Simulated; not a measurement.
**CeCdNi4: settings compared**

input.yaml:

```yaml
crystal:
  lattice:
    - [0.0, 3.562969, 3.562969]
    - [3.562969, 0.0, 3.562969]
    - [3.562969, 3.562969, 0.0]
  atoms:
    - { symbol: Ni, position: [0.62567, 0.62567, 0.62567] }
    - { symbol: Ni, position: [0.12299, 0.62567, 0.62567] }
    - { symbol: Ni, position: [0.62567, 0.62567, 0.12299] }
    - { symbol: Ni, position: [0.62567, 0.12299, 0.62567] }
    - { symbol: Ce, position: [0.25, 0.25, 0.25] }
    - { symbol: Cd, position: [0.0, 0.0, 0.0] }
  symmetry: { tolerance: 0.0003 }
kpoints:
  mp_grid: { grid: [5, 5, 5], shift: [0, 0, 0] }
magnetization:
  spin_polarized: false
scf:
  occupations: { method: fermi_dirac }
hamiltonian:
  pseudopotentials: { kind: paw }
  xc: pbe
basis:
  ecutwfc: 420
output:
  forces: true
  stress: true
  eigenvalues: true
  write_density: true
  write_potential: true
  elf: true
  volumetric_format: npy
```

Run with:

```bash
dft run input.yaml --threads 1 --pin off --max-ram 2560MiB --backend cpu --events-out ev --progress --plain --runs-dir out
```

Origin of the cell: a database entry, scaled a little.

The smearing width isn't typed, so it takes its default of 0.1 eV.

Output of this run (shortened):

```
Pseudopotentials: kind: paw
Pseudopotential: Ni, paw, valence charge 18, recommended cutoff 420 eV (normal), Ni.paw
Pseudopotential: Ce, paw, valence charge 12, recommended cutoff 420 eV (normal), Ce.paw
Pseudopotential: Cd, paw, valence charge 20, recommended cutoff 420 eV (normal), Cd.paw
Functional definition: PBE
  exchange = pbe_x(kappa = kappa, mu = beta*pi^2/3)
  correlation = pbe_c(beta = beta)
Crystal: 6 atoms, lattice volume = 90.462 Å³
Basis set: ecut = 420 eV, 1807 PW (Γ), exchange–correlation on 72×72×72 points (8 copies of the dense FFT grid, shifted against one another)
Bands: 63, of which v1, the nominal top of the filled ones, is band 52 counted from 1 (51 counted from 0)
Symmetry: 24 space group operations
Space group: F-43m (ITA 216), of the structure as read, at distance tolerance 1.3e-3 Å
[… 7 lines left out …]
Initial density: superposition of atomic densities (neutral atoms: chi_scale 0, normalization atom), corrected by the library's trained network
Functional: x = pbe(κ = 0.804, μ = 0.219515), c = pbe(β = 0.066725)
SCF iter   1: F=—  HF=-38191.089226 eV  Δρ=9.29e-3  dr2=8.81e-2
SCF iter   2: F=—  HF=-38191.084129 eV  Δρ=5.03e-3  dr2=2.61e-2
SCF iter   3: F=—  HF=-38191.083052 eV  Δρ=5.02e-4  dr2=3.05e-4
SCF iter   4: F=—  HF=-38191.083033 eV  Δρ=1.35e-4  dr2=1.12e-5
SCF iter   5: F=—  HF=-38191.083046 eV  Δρ=1.17e-4  dr2=1.10e-5
SCF iter   6: F=—  HF=-38191.083045 eV  Δρ=3.62e-5  dr2=7.68e-7
SCF iter   7: F=-38191.083045 eV  HF=-38191.083045 eV  Δρ=6.10e-6  dr2=3.83e-8
SCF 1 converged in 7 iterations: F = -38191.083045 eV  dr2 = 3.83e-8
SCF converged after 7 iterations
Free energy (F): -38191.083045 eV
Harris-Foulkes:  -38191.083045 eV  (|F-HF|=2.36e-8)
Internal energy: -38190.917636 eV  (E = F + TS)
E sigma→0 (E₀):  -38191.000341 eV
Entropy (-TS):   -0.165410 eV (-27.568 meV/atom)
Fermi energy:    16.828948 eV
--- Per-component energies (eV) ---
  E_band       = -1528.449351
  E_kinetic    = 2015.679966
  E_local      = -19112.149617  (includes V_loc(G=0)·N_el)
  E_nonlocal   = 2531.031254
  E_hartree    = 8281.624518
  E_xc         = -742.657242
  E_vxc        = -911.302341  (∫ρ·V_xc dr)
  E_paw        = -16083.617722  (= ΣΔE_a)
  E_vpaw       = -2614.980034  (= ΣTr[D̂ρ^β])
  E_aug_tail   = 0.001869  (compensation charges beyond the density's cutoff)
  E_ewald      = -15080.830662
  E_smearing   = -0.165410  (= −TS)
  Σ components = -38191.083045   (vs F -38191.083045, Δ=0.00e0)
--- Forces (eV/Å), atoms counted from 1 ---
  atom   1  Ni     0.046195     0.046195     0.046195
  atom   2  Ni     0.046195    -0.046195    -0.046195
  atom   3  Ni    -0.046195    -0.046195     0.046195
  atom   4  Ni    -0.046195     0.046195    -0.046195
  atom   5  Ce     0.000000    -0.000000    -0.000000
  atom   6  Cd    -0.000000     0.000000     0.000000
  max |Σ_I F_I| component: 4.63e-17 eV/Å
--- Stress (GPa, compression-positive) ---
       -1.999510       0.000000       0.000000
       -0.000000      -1.999510      -0.000000
        0.000000      -0.000000      -1.999510
  P = ⅓ Tr σ = -1.9995 GPa (-19.995 kbar)
```

The same input was run again with these changes:

1. `scf.eigensolver.kind` default → davidson; `basis.precision` default → f64; `hamiltonian.hubbard` default → { sites: [{ species: Ce, l: f, u_eff: 3.0 }], double_counting: fll }
2. `basis.xc_grid` default → 1
3. `kpoints.mp_grid.grid` [5, 5, 5] → [4, 4, 4]
4. `scf.max_iter` default → 5

```tsv
run	end	SCF iterations	P (GPa)	max force component (eV/Å)	gap on mesh (eV)	moment (μB)	ΔE(σ→0) (meV/atom)
base	converged	7	-2.00	0.046	–	–	0
1	converged	17	-1.94	0.050	–	–	–
2	converged	7	-2.00	0.046	–	–	0.00
3	converged	7	-1.96	0.051	none	–	-0.39
4	SCF not converged	5	–	–	–	–	–
```

Energies are compared only where functional, datasets, charge and starting cell are the same.

Caveats of the base run: f shells without a U or exact exchange are poorly placed; no spin polarisation, so a magnetic state may lie lower; no spin-orbit coupling, though heavy elements are present; the k mesh is coarse if the cell is a metal.

The base run took 4.1 s on 1 thread of Intel(R) Xeon(R) Platinum 8488C (Sapphire Rapids), on a shared host, peak memory 0.45 GiB, from the program's own first density.
